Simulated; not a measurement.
**GdGa2 (P6/mmm): total moment held at 0 μB**

Method: DFT, PBE, PAW with the program's default frozen-core files, scalar-relativistic.

Command: `dft run input.yaml --threads 2 --pin off --max-ram 6144MiB --backend cpu --events-out ev --progress --plain --runs-dir out`

```yaml
crystal:
  lattice:
    - [4.223, 0.0, 0.0]
    - [-2.1115, 3.6572252802, 0.0]
    - [0.0, 0.0, 4.137]
  atoms:
    - { symbol: Gd, position: [0.0, 0.0, 0.0] }
    - { symbol: Ga, position: [0.3333333333, 0.6666666667, 0.5] }
    - { symbol: Ga, position: [0.6666666667, 0.3333333333, 0.5] }
magnetization:
  spin_polarized: true
  initial_magnetization: 0.0
  spin_locking: { lock_magnetization: hard }
kpoints:
  mp_grid: { grid: [7, 7, 6] }
scf:
  occupations: { method: fermi_dirac, width: 0.03 }
hamiltonian:
  xc: pbe
  pseudopotentials: { kind: paw }
output:
  forces: true
  stress: true
  eigenvalues: true
```

Output:

```
Warning: output.stress: scf.convergence.dr2_threshold = 1e-7 eV (the SCF's general default) is looser than the 3e-10 eV advised for a printed stress (1e-10 eV for each atom of the cell: 3). What an SCF threshold leaves in a stress goes as its square root, and in the free energy as the threshold itself, and one threshold admits the most on a small cell: of the crystals measured, under no hybrid fun …
band count auto-derived: 29, from the close of a first SCF at 27 (N_el = 44.0; filled up to band 22; 27 by the electrons, moments and atoms)
Engine: dft
Pseudopotentials: kind: paw
Pseudopotential: Gd, paw, valence charge 18, recommended cutoff 420 eV (normal), Gd.paw
Pseudopotential: Ga, paw, valence charge 13, recommended cutoff 420 eV (normal), Ga.paw
Functional definition: PBE
  parameter kappa = 0.804
  parameter beta = 0.06672455060314922
  exchange = pbe_x(kappa = kappa, mu = beta*pi^2/3)
  correlation = pbe_c(beta = beta)
Crystal: 3 atoms, lattice volume = 63.894 Å³
Basis set: ecut = 420 eV, 1219 PW (Γ), exchange–correlation on 60×60×60 points (8 copies of the dense FFT grid, shifted against one another)
Bands: 27, of which v1, the nominal top of the filled ones, is band 22 counted from 1 (21 counted from 0)
Symmetry: 24 space group operations
Space group: P6/mmm (ITA 191), of the structure as read, at distance tolerance 4.0e-5 Å
k-points: 32 of 294
Non-local potential: Gd, projectors of the file, l = 0: 3, l = 1: 2, l = 2: 2, l = 3: 3
Non-local potential: Ga, projectors of the file, l = 0: 2, l = 1: 2, l = 2: 3, l = 3: 1
PAW form: soft (Blöchl's): semilocal exchange-correlation on the pseudo side does not see the compensation charge
PAW one-centre angular grid: Gd, 590 points (default); XC on 64 Gauss nodes
PAW one-centre angular grid: Ga, 590 points (default); XC on 64 Gauss nodes
Initial density: superposition of atomic densities (chi_scale 0.1, normalization cell, long waves kept (reshape's long-wave potential 0.00 eV rms))
Initial wavefunctions: pseudopotential atomic-orbital guess
Functional: x = pbe(κ = 0.804, μ = 0.2195149727645171), c = pbe(β = 0.06672455060314922)
SCF iter   1: F=—  HF=-16897.236402 eV  |F-HF|=—  |Δ(HF+E_count)|=         —  Δρ=2.09e-1 (↑2.09e-1 ↓2.09e-1)  dr2=1.27e2  dr2_m=0.00e0  M=0.000 μB ∫|m|=0.000 μB  β_m=0.30  ethr=3.10e-3  ⟨swp⟩=5.9  Hψ=3148  notcnv=0
preconditioner: auto → Kerker (q_TF=auto, 2.564 Å⁻¹)  [metal: Δε(μ)=0.004 eV  Ē_g=9.578 eV  σ=0.030 eV  W_gap=0.04  n_scr=20 (ndim 8)  ℏωp=30.1 eV  f_vac=0.000  D(μ)=49.85/eV (n_scr^D=1796)]
spin=Collinear: Kerker preconditioning applied to the charge; magnetization (m = ρ↑ − ρ↓) channel mixes plain (no charge-response kernel on spin).
[...]
SCF 1, on 27 bands, converged in 28 iterations: F = -16892.574270 eV; the run's SCF on all bands comes behind
  greatest PAW one-centre occupation: 0.994 electrons in one spin orbital (limit 2), on the Ga atom at site 2 (counted from 0), in its partial waves of l = 2
Following the negative reading down, search 1: the free energy F (with its fill's electron-count term) along its direction. At the converged state itself: F - F(close) = +3.638e-12 eV
  point 1 (+, 4.0e-4 eV away): F - F(close) = -6.877e-3 eV
[...]
Free energy (F): -16895.033561 eV
Harris-Foulkes:  -16895.033561 eV  (|F-HF|=1.06e-9)
Internal energy: -16895.016972 eV  (E = F + TS)
E sigma→0 (E₀):  -16895.025266 eV
Entropy (-TS):   -0.016589 eV (-5.530 meV/atom)
Fermi energy:    11.842467 (↑ 11.570822, ↓ 12.114112) eV
--- Per-component energies (eV) ---
  E_band       = -17.589170
  E_kinetic    = 631.740997
  E_local      = -5617.554879  (includes V_loc(G=0)·N_el)
  E_nonlocal   = 1149.508825
  E_hartree    = 2554.877989
  E_xc         = -370.705465
  E_vxc        = -368.069987  (∫ρ·V_xc dr)
  E_paw        = -10426.310346  (= ΣΔE_a)
  E_vpaw       = -922.970073  (= ΣTr[D̂ρ^β])
  E_aug_tail   = -0.000217  (compensation charges beyond the density's cutoff)
  E_ewald      = -4816.573875
  E_smearing   = -0.016589  (= −TS)
  E_closure    = -0.000000  (closes the sum)
  Σ components = -16895.033561   (vs F -16895.033561, Δ=0.00e0)
--- Forces (eV/Å), atoms counted from 1 ---
  atom   1  Gd     0.00000000     0.00000000     0.00000000
  atom   2  Ga     0.00467741    -0.00270039    -0.00002066
  atom   3  Ga    -0.00467741     0.00270039     0.00002066
  max |Σ_I F_I| component: 0.00e0 eV/Å
--- Stress (GPa, compression-positive) ---
        4.360065      -0.025498       0.075451
       -0.025416       4.329682       0.130950
        0.075507       0.130544       1.402983
  P = ⅓ Tr σ = 3.3642 GPa (33.642 kbar)
--- Band table (eV; the first three rows and the last of 296) ---
  [... 4 further k-point lines left out ...]
```

Site moments (μB): Gd1 0.44, Ga2 -0.04, Ga3 -0.04. Cell moment 0.00 μB.

Without U a semilocal functional puts the f levels too near the Fermi level, which can change moments and the order of magnetic states; site and cell moments are spin moments. Spin–orbit coupling is left out although heavy atoms are present. In at least one run the program's final test of stability wasn't made or came to no verdict. With open f shells a run can end in a state that isn't the lowest. None of this fixes the real material's magnetic order: only patterns that fit the cell were computed, without spin fluctuations and on one mesh and smearing, with a functional that can overstate moments.

It took 11 min on 2 threads of Arm Neoverse V1, on a shared host, peak memory 1.5 GiB.
